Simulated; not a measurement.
**Several inputs for ThSiO4**

Cell: an entry of the Crystallography Open Database (COD), its atoms then relaxed with PBE in this cell.

Space group I4_1/amd:1 (No. 141); a = 7.1420, c = 6.3270 Å.

| site | Wyckoff | site symmetry | x | y | z |
| --- | --- | --- | --- | --- | --- |
| Th | 4a | -4m2 | 0.0000 | 0.0000 | 0.0000 |
| Si | 4b | -4m2 | 0.0000 | 0.0000 | 0.5000 |
| O | 16h | .m. | 0.0000 | 0.1775 | 0.3342 |

One atom of each set is listed; the run and its k-mesh use a cell of 12 atoms with edges of 5.96, 5.96, 5.96 Å.

Reference run. The numbers come from a DFT calculation (PBE, plane waves and PAW, scalar-relativistic, 420 eV cutoff, Γ-centred 5×5×5 k-points, Fermi–Dirac smearing 0.02 eV).

It gives V_zz (10²¹ V/m²) Th -9.90 (η 0.00), O 5.10 (η 0.21), Si -1.76 (η 0.00). Each of these runs changes the input as listed (caps on SCF iterations aside):

A. scf.mixing.algorithm: not typed → anderson; scf.mixing.beta: not typed → 0.2
B. crystal.symmetry: not typed → {detect: false}; hamiltonian.hubbard: not typed → {sites: [{species: Th, l: f, u_eff: 8.0}], double_counting: amf}

**Question.** Which of these changes matter for the gradients?

**Answer.** 

```tsv
run	Th V_zz (η)	O V_zz (η)	Si V_zz (η)	largest change of a gradient tensor, all atoms	note
A	-9.90 (0.00)	5.10 (0.21)	-1.76 (0.00)	0.00	converged
B	-9.94 (0.00)	5.13 (0.21)	-1.76 (0.00)	0.04	converged
```

Run B moves them most, on Th (V_zz from -9.90 to -9.94); against its own size the tensor moves most on O among sites above 0.3 (by 0.03, V_zz from 5.10 to 5.13).

In run B the shift comes from hamiltonian.hubbard: the other keys steer the path to self-consistency or leave the density as it is.

On the reference run: Spin–orbit coupling is left out, which shifts gradients on Th by tens of per cent. The database entry as given showed forces above 3 eV/Å or a pressure above 30 GPa, though relaxing it moves no atom far.

Time and hardware: 3 timed runs behind this (inputs of 12 atoms) needed 32 s to 3 min of wall time each, on one thread of AMD EPYC 7R43 (Zen 3). Launch command: `dft run input.yaml --threads 1 --pin off --max-ram 3072MiB --backend cpu --events-out ev --progress --plain --runs-dir out`. The hosts were shared with other jobs. The program was a development build.
